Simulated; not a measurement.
Crystal: NaNiO2.

```xyz
4
Lattice="2.6650 -1.4300 0.0000 2.6650 1.4300 0.0000 -1.9577 0.0000 5.2360" Properties=species:S:1:pos:R:3 pbc="T T T"
Ni    0.0000    0.0000    0.0000
Na    1.6862    0.0000    2.6180
O     3.4469    0.0000    1.0734
O    -0.0746    0.0000    4.1626
```

Base run:

```yaml
Program: an electronic-structure code
Functional: r2SCAN
Potentials_or_basis: all-electron LAPW, scalar-relativistic
Cutoff: 404 eV (chosen from the basis error)
Basis_error_allowed: 0.002 eV/atom
k_mesh: 11 × 11 × 5
Occupations: fermi-dirac, width 0.05 eV
Spin: collinear spin, ferromagnetic start
Starting_moments: "[1.0, 0.0, 0.0, 0.0] μB"
```

Its results: pressure -6.4 GPa; net moment 1.00 μB per cell; site moments Ni +0.92; Na +0.00; O +0.04 μB; largest force 1.107 eV/Å.

Task: The run is repeated on the same cell with these changes: functional from r2SCAN to LDA. What comes out?

Result: Pressure -13.1 GPa; net moment 1.00 μB per cell; site moments Ni +0.70; Na +0.01; O +0.13 μB; largest force 1.435 eV/Å.

Caveats: a cell with one magnetic atom can't hold antiferromagnetic order, which such compounds often take; forces of over 1 eV/Å show positions far from the minimum, so gaps and moduli don't describe the material at rest.

Wall times with 4 atoms in the input: LDA band structure, 48 s; r2SCAN band structure, 66 s. They ran on 4 threads of Arm Neoverse V2. Launch command: `dft run input.yaml --threads 4 --pin off --max-ram 12288MiB --backend cpu --events-out ev --progress --plain --runs-dir out`. This isn't a like-for-like benchmark. The hosts were shared, so the times are rough. The program was a development build.
